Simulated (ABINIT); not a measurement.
# TiSe (P6_3/mmc) in ABINIT: convergence with pawecutdg

Aim: find how far pawecutdg must go before the results for TiSe settle, at PBE. This setting moves, with any that are tied to it; all else stays.

Program: ABINIT 10.8.3 (patched build). These are calculated values, not measurements. Logs are shortened: lines on timing, memory, paths and dates and some standing lists are left out, and cuts for length are marked. The log counts tension as positive stress, the text compression.

## Step 1: The crystal as given

It takes space group P6_3/mmc (No. 194, hexagonal). The conventional cell has a = 3.559 Å, b = 3.559 Å, c = 6.220 Å, α = 90.00°, β = 90.00°, γ = 120.00°. Around Se (site symmetry -6m2) lie 6 Ti at 2.58 Å. Ti (site symmetry -3m) has 6 Se at 2.58 Å as nearest neighbours.

## Step 2: With pawecutdg 15 Ha

The input, run.abi:

```
pp_dirpath "./"
pseudos "Se.GGA_PBE-JTH.xml, Ti.GGA_PBE-JTH.xml"

acell 3.559 3.559 6.22 Angstrom
rprim
     1.0000000000     0.0000000000     0.0000000000
    -0.5000000000     0.8660254038     0.0000000000
     0.0000000000     0.0000000000     1.0000000000
ntypat 2
znucl 34 22
natom 4
typat 1 1 2 2
xcart
     1.7795000002     1.0273948039     4.6650000000
    -0.0000000002     2.0547896082     1.5550000000
     0.0000000000     0.0000000000     3.1100000000
     0.0000000000     0.0000000000     0.0000000000 Angstrom

ecut 15.0
pawecutdg 15.0
pawxcdev 0

kptopt 1
ngkpt 9 9 5
nshiftk 1
shiftk 0.0 0.0 0.0

ixc 11

nband 22
occopt 3
tsmear 0.00367493

nstep 100
tolvrs 1.0e-9

iomode 3
prtwf 0
prtden 0
prteig 0
prtebands 0
enunit 2
```

Potentials or basis: JTH PAW PBE v2.0.

Command:

```
$ abinit run.abi > log 2>&1
```

Wall time 40 s (1 thread of Arm Neoverse V2, shared host); peak memory 0.12 GiB.

The run converged. Its results:

```yaml
Free_energy: -3717.3940 eV
Pressure: 5.3 GPa
Band_gap_on_the_k_mesh: none (metal or under the smearing width)
Valence_electrons_inside_the_program's_atomic_spheres: Se 4.11; Ti 10.26, 10.23
```

## Step 3: With pawecutdg 18

run.abi: that of step 2 with these lines changed.

```diff
@@ -19,3 +19,3 @@
 ecut 15.0
-pawecutdg 15.0
+pawecutdg 18.0
 pawxcdev 0
```

Potentials or basis: JTH PAW PBE v2.0.

Command:

```
$ abinit run.abi > log 2>&1
```

It took 40 s on 1 thread of Arm Neoverse V2, shared host; peak memory 0.12 GiB.

Results (log left out):

| Property | Result |
| --- | --- |
| Free energy | -3717.3679 eV |
| Pressure | 5.1 GPa |
| Band gap on the k mesh | none (metal or under the smearing width) |
| Valence electrons inside the program's atomic spheres | Se 4.12; Ti 10.26 |

## Step 4: With pawecutdg 22.5

run.abi: that of step 3 with these lines changed.

```diff
@@ -19,3 +19,3 @@
 ecut 15.0
-pawecutdg 18.0
+pawecutdg 22.5
 pawxcdev 0
```

Command:

```
$ abinit run.abi > log 2>&1
```

Run time: 40 s. Hardware: 1 thread of Arm Neoverse V2, shared host; peak memory 0.12 GiB.

It converged, with:

```yaml
Free_energy: -3717.3795 eV
Pressure: 4.9 GPa
Band_gap_on_the_k_mesh: none (metal or under the smearing width)
Valence_electrons_inside_the_program's_atomic_spheres: Se 4.15; Ti 10.22
```

## Step 5: With pawecutdg 27

run.abi: that of step 4 with these lines changed.

```diff
@@ -19,3 +19,3 @@
 ecut 15.0
-pawecutdg 22.5
+pawecutdg 27.0
 pawxcdev 0
```

Command:

```
$ abinit run.abi > log 2>&1
```

Run time: 40 s. Hardware: 1 thread of Arm Neoverse V2, shared host; peak memory 0.13 GiB.

It converged, with:

```yaml
Free_energy: -3717.3776 eV
Pressure: 5.1 GPa
Band_gap_on_the_k_mesh: none (metal or under the smearing width)
Valence_electrons_inside_the_program's_atomic_spheres: Se 4.10; Ti 10.25
```

## Step 6: With pawecutdg 33

run.abi: that of step 5 with these lines changed.

```diff
@@ -19,3 +19,3 @@
 ecut 15.0
-pawecutdg 27.0
+pawecutdg 33.0
 pawxcdev 0
```

Potentials or basis: JTH PAW PBE v2.0.

Command:

```
$ abinit run.abi > log 2>&1
```

It took 40 s on 1 thread of Arm Neoverse V2, shared host; peak memory 0.13 GiB.

It converged, with:

```yaml
Free_energy: -3717.3759 eV
Pressure: 5.0 GPa
Band_gap_on_the_k_mesh: none (metal or under the smearing width)
Valence_electrons_inside_the_program's_atomic_spheres: Se 4.11; Ti 10.24
```

## Step 7: With pawecutdg 40.5

run.abi: that of step 6 with these lines changed.

```diff
@@ -19,3 +19,3 @@
 ecut 15.0
-pawecutdg 33.0
+pawecutdg 40.5
 pawxcdev 0
```

Command:

```
$ abinit run.abi > log 2>&1
```

It took 40 s on 1 thread of Arm Neoverse V2, shared host; peak memory 0.14 GiB.

Results (log left out):

- Free energy: -3717.3784 eV
- Pressure: 5.0 GPa
- Band gap on the k mesh: none (metal or under the smearing width)
- Valence electrons inside the program's atomic spheres: Se 4.11; Ti 10.25

## Step 8: With pawecutdg 49.5

run.abi: that of step 7 with these lines changed.

```diff
@@ -19,3 +19,3 @@
 ecut 15.0
-pawecutdg 40.5
+pawecutdg 49.5
 pawxcdev 0
```

Potentials or basis: JTH PAW PBE v2.0.

Command:

```
$ abinit run.abi > log 2>&1
```

run.abo:

```text
.Version 10.8.3 of ABINIT
 Symmetries : space group P6_3/m m c (#194); Bravais hP (primitive hexag.)
================================================================================
 Values of the parameters that define the memory need of the present run
     intxc =       0    ionmov =       0      iscf =      17    lmnmax =      18
     lnmax =       6     mgfft =      45  mpssoang =       3    mqgrid =    3723
     natom =       4  nloc_mem =       2    nspden =       1   nspinor =       1
    nsppol =       1      nsym =      24    n1xccc =       1    ntypat =       2
    occopt =       3   xclevel =       2
       mpw =        1290          nfft =       25920          nkpt =          36
 PAW method is used; the additional fine FFT grid is defined by:
   mgfftf=        80    nfftf =    162000
================================================================================
================================================================================

--------------------------------------------------------------------------------
------------- Echo of variables that govern the present computation ------------
--------------------------------------------------------------------------------
 -outvars: echo values of preprocessed input variables --------
            acell      6.7255352821E+00  6.7255352821E+00  1.1754096503E+01 Bohr
              amu      7.89600000E+01  4.78800000E+01
             ecut      1.50000000E+01 Hartree
           enunit           2
              ixc          11
         kptrlatt        9    0    0      0    9    0      0    0    5
          kptrlen      5.87704825E+01
            natom           4
            nband          22
            ngfft          24      24      45
          ngfftdg          45      45      80
             nkpt          36
            nstep         100
             nsym          24
           ntypat           2
           occopt           3
        pawecutdg      4.95000000E+01 Hartree
         pawxcdev           0
           prtden           0
        prtebands           0
           prteig           0
            prtwf           0
            rprim      1.0000000000E+00  0.0000000000E+00  0.0000000000E+00
                      -5.0000000000E-01  8.6602540380E-01  0.0000000000E+00
                       0.0000000000E+00  0.0000000000E+00  1.0000000000E+00
          spgroup         194
           tolvrs      1.00000000E-09
           tsmear      3.67493000E-03 Hartree
            typat      1  1  2  2
           useylm           1
           xangst      1.7795000000E+00  1.0273948040E+00  4.6650000000E+00
                       5.9231970570E-16  2.0547896081E+00  1.5550000000E+00
                      -6.5854729078E-17 -1.2100223379E-11  3.1100000000E+00
                      -6.5854729078E-17 -1.2100223379E-11  0.0000000000E+00
            xcart      3.3627676411E+00  1.9414948028E+00  8.8155723774E+00
                       1.1193220228E-15  3.8829896056E+00  2.9385241258E+00
                      -1.2444740205E-16 -2.2866108248E-11  5.8770482516E+00
                      -1.2444740205E-16 -2.2866108248E-11  0.0000000000E+00
             xred      6.6666666666E-01  3.3333333333E-01  7.5000000000E-01
                       3.3333333333E-01  6.6666666666E-01  2.5000000000E-01
[... 167 lines left out ...]
              =  3.559000000000  3.559000000000  6.220000000000 angstroms
 Fermi (or HOMO) energy (hartree) =   0.23858   Average Vxc (hartree)=  -0.41592
 Eigenvalues (hartree) for nkpt=  36  k points:
 kpt#   1, nband= 22, wtk=  0.00247, kpt=  0.0000  0.0000  0.0000 (reduced coord)
  -1.87005   -1.86930   -1.00241   -0.99934   -0.99934   -0.99844   -0.99844   -0.99382
  -0.34480   -0.29321   -0.04255    0.08325    0.08325    0.15224    0.16896    0.17619
   0.17619    0.22161    0.22161    0.22261    0.22261    0.28237
      occupation numbers for kpt#   1
   2.00000    2.00000    2.00000    2.00000    2.00000    2.00000    2.00000    2.00000
   2.00000    2.00000    2.00000    2.00000    2.00000    2.00000    2.00000    2.00000
   2.00000    1.98042    1.98042    1.97437    1.97437    0.00001
 prteigrs : prtvol=0 or 1, do not print more k-points.

 Fermi (or HOMO) energy (eV) =   6.49200   Average Vxc (eV)= -11.31776
 Eigenvalues (   eV  ) for nkpt=  36  k points:
 kpt#   1, nband= 22, wtk=  0.00247, kpt=  0.0000  0.0000  0.0000 (reduced coord)
 -50.88671  -50.86621  -27.27709  -27.19341  -27.19341  -27.16899  -27.16899  -27.04314
  -9.38245   -7.97862   -1.15791    2.26542    2.26542    4.14265    4.59769    4.79437
   4.79437    6.03034    6.03034    6.05755    6.05755    7.68368
 prteigrs : prtvol=0 or 1, do not print more k-points.

--- !EnergyTerms
iteration_state     : {dtset: 1, }
comment             : Components of total free energy in Hartree
kinetic             :  2.27228915189400E+01
hartree             :  2.91540282415899E+01
xc                  : -1.92351385248313E+01
Ewald energy        : -1.00320147224306E+02
psp_core            :  8.86475292307493E+00
local_psp           : -8.41335657945566E+01
PAW spherical_terms :  6.34086066124544E+00
internal            : -1.36606318198843E+02
'-kT*entropy'       : -4.77186048701007E-03
total_energy        : -1.36611090059330E+02
total_energy_eV     : -3.71737713708894E+03
...

--- !EnergyTermsDC
iteration_state     : {dtset: 1, }
comment             : '"Double-counting" decomposition of free energy'
band_energy         : -1.91470159922795E+01
Ewald energy        : -1.00320147224306E+02
psp_core            :  8.86475292307493E+00
xc_dc               : -3.38037478797010E+01
PAW spherical_terms :  7.79983930943730E+00
internal            : -1.36606318863774E+02
'-kT*entropy'       : -4.77186048701007E-03
total_energy_dc     : -1.36611090724261E+02
total_energy_dc_eV  : -3.71737715518262E+03
...

--- !EnergyTermsWithPAWCore
iteration_state     : {dtset: 1, }
comment             : 'Components of total free energy, including PAW core contributions'
Total energy        : -6.56795848971780E+03
Total energy DC     : -6.56795849038274E+03
Total energy (eV)   : -1.78723255311281E+05
Total energy DC (eV): -1.78723255329375E+05
...

 Cartesian components of stress tensor (hartree/bohr^3)
  sigma(1 1)= -6.23559727E-05  sigma(3 2)=  0.00000000E+00
  sigma(2 2)= -6.23559734E-05  sigma(3 1)=  0.00000000E+00
  sigma(3 3)= -3.84803954E-04  sigma(2 1)=  0.00000000E+00

-Cartesian components of stress tensor (GPa)         [Pressure=  4.9968E+00 GPa]
- sigma(1 1)= -1.83457606E+00  sigma(3 2)=  0.00000000E+00
- sigma(2 2)= -1.83457608E+00  sigma(3 1)=  0.00000000E+00
- sigma(3 3)= -1.13213232E+01  sigma(2 1)=  0.00000000E+00

== END DATASET(S) ==============================================================
================================================================================

 -outvars: echo values of variables after computation  --------
            acell      6.7255352821E+00  6.7255352821E+00  1.1754096503E+01 Bohr
           etotal     -1.3661109072E+02
            fcart      3.0027110597E-28  2.6582112591E-28 -0.0000000000E+00
                      -2.6023495850E-28 -2.4270624540E-28 -0.0000000000E+00
                      -2.0018073731E-29 -1.1557440257E-29 -0.0000000000E+00
                      -2.0018073731E-29 -1.1557440257E-29 -0.0000000000E+00
            rprim      1.0000000000E+00  0.0000000000E+00  0.0000000000E+00
                      -5.0000000000E-01  8.6602540380E-01  0.0000000000E+00
                       0.0000000000E+00  0.0000000000E+00  1.0000000000E+00
           strten     -6.2355972745E-05 -6.2355973435E-05 -3.8480395370E-04
                       0.0000000000E+00  0.0000000000E+00  0.0000000000E+00
           xangst      1.7795000000E+00  1.0273948040E+00  4.6650000000E+00
                       5.9231970570E-16  2.0547896081E+00  1.5550000000E+00
                      -6.5854729078E-17 -1.2100223379E-11  3.1100000000E+00
                      -6.5854729078E-17 -1.2100223379E-11  0.0000000000E+00
             xred      6.6666666666E-01  3.3333333333E-01  7.5000000000E-01
                       3.3333333333E-01  6.6666666666E-01  2.5000000000E-01
                      -1.9629483224E-12 -3.9258596374E-12  5.0000000000E-01
                      -1.9629483224E-12 -3.9258596374E-12  0.0000000000E+00
 Calculation completed.
```

Wall time 40 s (1 thread of Arm Neoverse V2, shared host); peak memory 0.16 GiB.

What came out:

| Property | Result |
| --- | --- |
| Free energy | -3717.3772 eV |
| Pressure | 5.0 GPa |
| Band gap on the k mesh | none (metal or under the smearing width) |
| Valence electrons inside the program's atomic spheres | Se 4.11; Ti 10.25 |

## Step 9: Result

| pawecutdg | energy less the tightest run, at zero smearing (meV/atom) | pressure (GPa) | SCF cycles | CPU time (s) | peak memory (GiB) |
| --- | --- | --- | --- | --- | --- |
| 15 Ha | -4.21 | 5.34 | 14 | 40 | 0.12 |
| 18 | 2.33 | 5.14 | 14 | 40 | 0.12 |
| 22.5 | -0.59 | 4.92 | 14 | 40 | 0.12 |
| 27 | -0.11 | 5.11 | 14 | 40 | 0.13 |
| 33 | 0.31 | 4.97 | 14 | 40 | 0.13 |
| 40.5 | -0.32 | 4.99 | 14 | 40 | 0.14 |
| 49.5 | 0.00 | 5.00 | 14 | 40 | 0.16 |

Against the tightest run, the energy stays within 1 meV/atom from 22.5 on; the pressure stays within 0.1 GPa from 33 on. The tightest run that finished is the yardstick and may itself not be fully converged.
